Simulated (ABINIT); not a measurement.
# TiPd (Pm-3m) in ABINIT: single point with LDA

Aim: the single point of TiPd with LDA.

All numbers are computed with ABINIT 10.8.3 (patched build); they aren't measurements. Logs are shortened: lines on timing, memory, paths and dates and some standing lists are left out, and cuts for length are marked. The log counts tension as positive stress, the text compression.

## Step 1: The crystal as given

The structure is cubic, space group Pm-3m (No. 221). Conventional cell: a = 3.180 Å, b = 3.180 Å, c = 3.180 Å, α = 90.00°, β = 90.00°, γ = 90.00°. Pd (site symmetry m-3m) is surrounded by 8 Ti at 2.75 Å. Ti (site symmetry m-3m) has 8 Pd at 2.75 Å as nearest neighbours.

## Step 2: Single point, LDA

run.abi

```
# Pseudopotentials
pp_dirpath "./"
pseudos "Pd.LDA_PW-JTH.xml, Ti.LDA_PW-JTH.xml"

# Structure
acell 6.0093290763 6.0093290763 6.0093290763
rprim
     1.0000000000     0.0000000000     0.0000000000
     0.0000000000     1.0000000000     0.0000000000
     0.0000000000     0.0000000000     1.0000000000
ntypat 2
znucl 46 22
natom 2
typat 1 2
xred
     0.0000000000     0.0000000000     0.0000000000
     0.5000000000     0.5000000000     0.5000000000

# Plane-wave basis
ecut 23.0
pawecutdg 45.0

# k points
kptopt 1
ngkpt 6 6 6
nshiftk 1
shiftk 0.0 0.0 0.0

# Exchange and correlation
ixc 7

# Bands and occupations
nband 19
occopt 3
tsmear 0.00183747

# SCF cycle
nstep 100
tolvrs 1.0e-9

# Output
iomode 3
prtwf 0
prtden 0
prteig 0
prtebands 0
enunit 1
```

Potentials or basis: JTH PAW LDA v2.0.

Run with:

```
$ abinit run.abi > log 2>&1
```

run.abo:

```text
.Version 10.8.3 of ABINIT
 Symmetries : space group Pm -3 m (#221); Bravais cP (primitive cubic)
================================================================================
 Values of the parameters that define the memory need of the present run
     intxc =       0    ionmov =       0      iscf =      17    lmnmax =      18
     lnmax =       6     mgfft =      27  mpssoang =       3    mqgrid =    3001
     natom =       2  nloc_mem =       2    nspden =       1   nspinor =       1
    nsppol =       1      nsym =      48    n1xccc =       1    ntypat =       2
    occopt =       3   xclevel =       1
       mpw =        1157          nfft =       19683          nkpt =          20
 PAW method is used; the additional fine FFT grid is defined by:
   mgfftf=        40    nfftf =     64000
================================================================================
================================================================================

--------------------------------------------------------------------------------
------------- Echo of variables that govern the present computation ------------
--------------------------------------------------------------------------------
 -outvars: echo values of preprocessed input variables --------
            acell      6.0093290763E+00  6.0093290763E+00  6.0093290763E+00 Bohr
              amu      1.06420000E+02  4.78800000E+01
             ecut      2.30000000E+01 Hartree
           enunit           1
              ixc           7
         kptrlatt        6    0    0      0    6    0      0    0    6
          kptrlen      3.60559745E+01
            natom           2
            nband          19
            ngfft          27      27      27
          ngfftdg          40      40      40
             nkpt          20
            nstep         100
             nsym          48
           ntypat           2
           occopt           3
        pawecutdg      4.50000000E+01 Hartree
           prtden           0
        prtebands           0
           prteig           0
            prtwf           0
          spgroup         221
           tolvrs      1.00000000E-09
           tsmear      1.83747000E-03 Hartree
            typat      1  2
           useylm           1
           xangst      0.0000000000E+00  0.0000000000E+00  0.0000000000E+00
                       1.5899999989E+00  1.5899999989E+00  1.5899999989E+00
            xcart      0.0000000000E+00  0.0000000000E+00  0.0000000000E+00
                       3.0046645382E+00  3.0046645382E+00  3.0046645382E+00
             xred      0.0000000000E+00  0.0000000000E+00  0.0000000000E+00
                       5.0000000000E-01  5.0000000000E-01  5.0000000000E-01
            znucl       46.00000   22.00000

================================================================================

 chkinp: Checking input parameters for consistency.

================================================================================
== DATASET  1 ==================================================================

--- !DatasetInfo
iteration_state: {dtset: 1, }
dimensions: {natom: 2, nkpt: 20, mband: 19, nsppol: 1, nspinor: 1, nspden: 1, mpw: 1157, }
cutoff_energies: {ecut:  23.0, pawecutdg:  45.0, }
electrons: {nelect:   3.00000000E+01, charge:   0.00000000E+00, occopt:   3.00000000E+00, tsmear:   1.83747000E-03, }
meta: {optdriver: 0, ionmov: 0, optcell: 0, iscf: 17, paral_kgb: 0, }
...

 Exchange-correlation functional for the present dataset will be:
  LDA: Perdew-Wang 92 LSD fit to Ceperley-Alder data - ixc=7
  J.P.Perdew and Y.Wang, PRB 45, 13244 (1992)

 Real(R)+Recip(G) space primitive vectors, cartesian coordinates (Bohr,Bohr^-1):
 R(1)=  6.0093291  0.0000000  0.0000000  G(1)=  0.1664079  0.0000000  0.0000000
 R(2)=  0.0000000  6.0093291  0.0000000  G(2)=  0.0000000  0.1664079  0.0000000
 R(3)=  0.0000000  0.0000000  6.0093291  G(3)=  0.0000000  0.0000000  0.1664079
 Unit cell volume ucvol=  2.1700911E+02 bohr^3
 Angles (23,13,12)=  9.00000000E+01  9.00000000E+01  9.00000000E+01 degrees

 Coarse grid specifications (used for wave-functions):

 getcut: wavevector=  0.0000  0.0000  0.0000  ngfft=  27  27  27
         ecut(hartree)=     23.000   => boxcut(ratio)=   2.00410

 Fine grid specifications (used for densities):

 getcut: wavevector=  0.0000  0.0000  0.0000  ngfft=  40  40  40
         ecut(hartree)=     45.000   => boxcut(ratio)=   2.20426

 getcut : COMMENT -
  Note that boxcut > 2.2 ; recall that boxcut=Gcut(box)/Gcut(sphere) = 2
  is sufficient for exact treatment of convolution.
  Such a large boxcut is a waste : you could raise ecut
  e.g. ecut=   54.661024 Hartrees makes boxcut=2

--- Pseudopotential description ------------------------------------------------
- pspini: atom type   1  psp file is ./Pd.LDA_PW-JTH.xml
 Pseudopotential format is: paw10
 basis_size (lnmax)=  6 (lmn_size= 18), orbitals=   0   0   1   1   2   2
 Spheres core radius: rc_sph= 2.51164926
 Shapefunction is SIN type: shapef(r)=[sin(pi*r/rshp)/(pi*r/rshp)]**2
 Radius for shape functions =  2.51164926
 Compensation charge density is not taken into account in XC energy/potential

- pspini: atom type   2  psp file is ./Ti.LDA_PW-JTH.xml
 Pseudopotential format is: paw10
 basis_size (lnmax)=  6 (lmn_size= 18), orbitals=   0   0   1   1   2   2
 Spheres core radius: rc_sph= 2.30802695
 Shapefunction is BESSEL type: shapef(r,l)=aa(1,l)*jl(q(1,l)*r)+aa(2,l)*jl(q(2,l)*r)
 Radius for shape functions =  2.01037111
 Compensation charge density is not taken into account in XC energy/potential

   2.08991661E+03                                ecore*ucvol(ha*bohr**3)
--------------------------------------------------------------------------------

[... 7 lines left out ...]

     iter   Etot(hartree)      deltaE(h)  residm     nres2
 ETOT  1  -179.28674626895    -1.793E+02 6.374E+01 1.810E+02
 ETOT  2  -189.26345694897    -9.977E+00 7.556E-01 2.670E+02
 ETOT  3  -188.15016254753     1.113E+00 6.922E-01 8.867E+01
 ETOT  4  -187.88656417028     2.636E-01 4.891E-01 2.468E+01
 ETOT  5  -187.86453737970     2.203E-02 4.502E-01 1.222E+01
 ETOT  6  -187.83548614257     2.905E-02 6.674E-02 1.063E-01
 ETOT  7  -187.84006999538    -4.584E-03 8.213E-03 1.668E+00
 ETOT  8  -187.83712027528     2.950E-03 1.317E-02 1.737E-02
 ETOT  9  -187.83762421776    -5.039E-04 2.753E-03 1.467E-01
 ETOT 10  -187.83769983329    -7.562E-05 2.145E-03 1.270E-02
[... 11 lines left out ...]
 ETOT 22  -187.83785251220    -1.544E-09 4.015E-06 2.401E-07
 ETOT 23  -187.83785251232    -1.226E-10 3.429E-06 1.140E-07
 ETOT 24  -187.83785251233    -7.958E-12 3.362E-06 8.918E-08
 ETOT 25  -187.83785251219     1.383E-10 2.864E-06 3.599E-08
 ETOT 26  -187.83785251208     1.106E-10 2.815E-06 3.717E-09
 ETOT 27  -187.83785251212    -3.627E-11 2.394E-06 1.188E-08
 ETOT 28  -187.83785251212    -1.791E-12 2.360E-06 1.405E-08
 ETOT 29  -187.83785251213    -8.271E-12 2.002E-06 1.872E-08
 ETOT 30  -187.83785251211     2.197E-11 1.976E-06 4.797E-09
 ETOT 31  -187.83785251210     4.690E-12 1.672E-06 3.132E-10

 At SCF step   31       nres2   =  3.13E-10 < tolvrs=  1.00E-09 =>converged.

 Cartesian components of stress tensor (hartree/bohr^3)
  sigma(1 1)=  3.93989494E-04  sigma(3 2)=  0.00000000E+00
  sigma(2 2)=  3.93989494E-04  sigma(3 1)=  0.00000000E+00
  sigma(3 3)=  3.93989494E-04  sigma(2 1)=  0.00000000E+00

--- !ResultsGS
iteration_state: {dtset: 1, }
comment   : Summary of ground state results
lattice_vectors:
- [  6.0093291,   0.0000000,   0.0000000, ]
- [  0.0000000,   6.0093291,   0.0000000, ]
- [  0.0000000,   0.0000000,   6.0093291, ]
lattice_lengths: [   6.00933,    6.00933,    6.00933, ]
lattice_angles: [ 90.000,  90.000,  90.000, ] # degrees, (23, 13, 12)
lattice_volume:   2.1700911E+02
convergence: {deltae:  4.690E-12, res2:  3.132E-10, residm:  1.672E-06, diffor: null, }
etotal    :  -1.87837853E+02
entropy   :   0.00000000E+00
fermie    :   3.70263182E-01
cartesian_stress_tensor: # hartree/bohr^3
- [  3.93989494E-04,   0.00000000E+00,   0.00000000E+00, ]
- [  0.00000000E+00,   3.93989494E-04,   0.00000000E+00, ]
- [  0.00000000E+00,   0.00000000E+00,   3.93989494E-04, ]
pressure_GPa:  -1.1592E+01
xred      :
- [  0.0000E+00,   0.0000E+00,   0.0000E+00, Pd]
- [  5.0000E-01,   5.0000E-01,   5.0000E-01, Ti]
cartesian_forces: # hartree/bohr
- [ -0.00000000E+00,  -0.00000000E+00,  -0.00000000E+00, ]
- [ -0.00000000E+00,  -0.00000000E+00,  -0.00000000E+00, ]
force_length_stats: {min:   0.00000000E+00, max:   0.00000000E+00, mean:   0.00000000E+00, }
...

 Integrated electronic density in atomic spheres:
 ------------------------------------------------
 Atom  Sphere_radius  Integrated_density
    1        2.51165         16.98454173
    2        2.30803         10.09843429

================================================================================

 ----iterations are completed or convergence reached----

 Mean square residual over all n,k,spin=   65.530E-10; max=  16.720E-07
 reduced coordinates (array xred) for    2 atoms
       0.000000000000      0.000000000000      0.000000000000
       0.500000000000      0.500000000000      0.500000000000
 rms dE/dt=  0.0000E+00; max dE/dt=  0.0000E+00; dE/dt below (all hartree)
    1       0.000000000000      0.000000000000      0.000000000000
    2       0.000000000000      0.000000000000      0.000000000000

 cartesian coordinates (angstrom) at end:
    1      0.00000000000000     0.00000000000000     0.00000000000000
    2      1.58999999891869     1.58999999891869     1.58999999891869

 cartesian forces (hartree/bohr) at end:
    1     -0.00000000000000    -0.00000000000000    -0.00000000000000
    2     -0.00000000000000    -0.00000000000000    -0.00000000000000
 frms,max,avg= 0.0000000E+00 0.0000000E+00   0.000E+00  0.000E+00  0.000E+00 h/b

 cartesian forces (eV/Angstrom) at end:
    1     -0.00000000000000    -0.00000000000000    -0.00000000000000
    2     -0.00000000000000    -0.00000000000000    -0.00000000000000
 frms,max,avg= 0.0000000E+00 0.0000000E+00   0.000E+00  0.000E+00  0.000E+00 e/A
 length scales=  6.009329076300  6.009329076300  6.009329076300 bohr
              =  3.179999997837  3.179999997837  3.179999997837 angstroms
 Fermi (or HOMO) energy (eV) =  10.07537   Average Vxc (eV)= -11.94604
 Eigenvalues (   eV  ) for nkpt=  20  k points:
 kpt#   1, nband= 19, wtk=  0.00463, kpt=  0.0000  0.0000  0.0000 (reduced coord)
 -74.93409  -46.86626  -40.70211  -40.70211  -40.70211  -23.33290  -23.33290  -23.33290
   2.68944    4.90855    4.90855    6.99084    6.99084    6.99084   10.46926   10.46926
  12.15179   12.15179   12.15179
 prteigrs : prtvol=0 or 1, do not print more k-points.

--- !EnergyTerms
iteration_state     : {dtset: 1, }
comment             : Components of total free energy in Hartree
kinetic             :  2.06281088947020E+01
hartree             :  2.80143171683491E+01
xc                  : -7.50205347237599E+00
Ewald energy        : -1.39307694602065E+02
psp_core            :  9.63054789695758E+00
local_psp           : -8.93384803609026E+01
PAW spherical_terms : -9.96130028351897E+00
internal            : -1.87836554758854E+02
'-kT*entropy'       : -1.28256410092649E-03
total_energy        : -1.87837837322955E+02
total_energy_eV     : -5.11132794300468E+03
...

--- !EnergyTermsDC
iteration_state     : {dtset: 1, }
comment             : '"Double-counting" decomposition of free energy'
band_energy         : -1.96183534877129E+01
Ewald energy        : -1.39307694602065E+02
psp_core            :  9.63054789695758E+00
xc_dc               : -2.69469951741045E+01
PAW spherical_terms : -1.15940745810765E+01
internal            : -1.87836569948002E+02
'-kT*entropy'       : -1.28256410092649E-03
total_energy_dc     : -1.87837852512103E+02
total_energy_dc_eV  : -5.11132835632244E+03
...

--- !EnergyTermsWithPAWCore
iteration_state     : {dtset: 1, }
comment             : 'Components of total free energy, including PAW core contributions'
Total energy        : -5.89335099942889E+03
Total energy DC     : -5.89335101461804E+03
Total energy (eV)   : -1.60366250328598E+05
Total energy DC (eV): -1.60366250741915E+05
...

 Cartesian components of stress tensor (hartree/bohr^3)
  sigma(1 1)=  3.93989494E-04  sigma(3 2)=  0.00000000E+00
  sigma(2 2)=  3.93989494E-04  sigma(3 1)=  0.00000000E+00
  sigma(3 3)=  3.93989494E-04  sigma(2 1)=  0.00000000E+00

-Cartesian components of stress tensor (GPa)         [Pressure= -1.1592E+01 GPa]
- sigma(1 1)=  1.15915711E+01  sigma(3 2)=  0.00000000E+00
- sigma(2 2)=  1.15915711E+01  sigma(3 1)=  0.00000000E+00
- sigma(3 3)=  1.15915711E+01  sigma(2 1)=  0.00000000E+00

== END DATASET(S) ==============================================================
================================================================================

 -outvars: echo values of variables after computation  --------
            acell      6.0093290763E+00  6.0093290763E+00  6.0093290763E+00 Bohr
           etotal     -1.8783785251E+02
            fcart     -0.0000000000E+00 -0.0000000000E+00 -0.0000000000E+00
                      -0.0000000000E+00 -0.0000000000E+00 -0.0000000000E+00
           strten      3.9398949390E-04  3.9398949390E-04  3.9398949390E-04
                       0.0000000000E+00  0.0000000000E+00  0.0000000000E+00
           xangst      0.0000000000E+00  0.0000000000E+00  0.0000000000E+00
                       1.5899999989E+00  1.5899999989E+00  1.5899999989E+00
             xred      0.0000000000E+00  0.0000000000E+00  0.0000000000E+00
                       5.0000000000E-01  5.0000000000E-01  5.0000000000E-01
 Calculation completed.
```

Wall time 31 s (1 thread of Arm Neoverse V1, shared host); peak memory 0.11 GiB.

What came out:

```yaml
Free_energy: -5111.3284 eV
Pressure: -11.6 GPa
Band_gap_on_the_k_mesh: none (metal or under the smearing width)
Valence_electrons_inside_the_program's_atomic_spheres: Pd 16.98; Ti 10.10
```

Levels at points of the mesh, in eV from the Fermi level:
```tsv
k point	band 11	band 12	band 13	band 14	band 15	band 16	band 17	band 18	band 19
(0.00, 0.00, 0.00)	-5.17	-3.08	-3.08	-3.08	0.39	0.39	2.08	2.08	2.08
(0.50, 0.00, 0.00)	-3.49	-3.38	-3.38	-2.70	-0.90	-0.65	0.32	0.32	1.47
(0.50, 0.50, 0.00)	-4.01	-4.01	-2.00	-0.81	0.48	0.48	0.82	2.11	2.11
(0.50, 0.50, 0.50)	-4.41	-1.96	-1.96	-1.71	-1.71	-1.71	2.26	2.26	6.46
```
